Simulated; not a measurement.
TiRh: equation of state with r2SCAN

TiRh:

```
CELL_PARAMETERS angstrom
3.11520 0.00000 0.00000
0.00000 3.11520 0.00000
0.00000 0.00000 3.11520
ATOMIC_POSITIONS crystal
Rh 0.00000 0.00000 0.00000
Ti 0.50000 0.50000 0.50000
```

The cell comes from a database or a generator and needn't be the stable form of this composition.

```
Program             : unnamed code
Task                : equation of state
Functional          : r2SCAN
Potentials or basis : all-electron LAPW, scalar-relativistic
Basis error allowed : 0.001 eV/atom
k mesh              : 9 × 9 × 9
Occupations         : fermi-dirac, width 0.05 eV
Spin                : no spin polarisation
```

| Property | Result |
| --- | --- |
| Equilibrium volume | 14.77 Å³/atom |
| Bulk modulus | 203 GPa |
| Pressure derivative of the bulk modulus | 4.4 |

Energy against volume, from the lowest point:
```tsv
volume (Å³/atom)	energy (meV/atom)
14.209	14.31
14.511	2.84
14.813	0.00
15.116	4.88
15.418	16.69
15.720	34.68
16.023	58.20
```

All runs of the series together: 72 s on 1 thread of Arm Neoverse V2 (shared host).
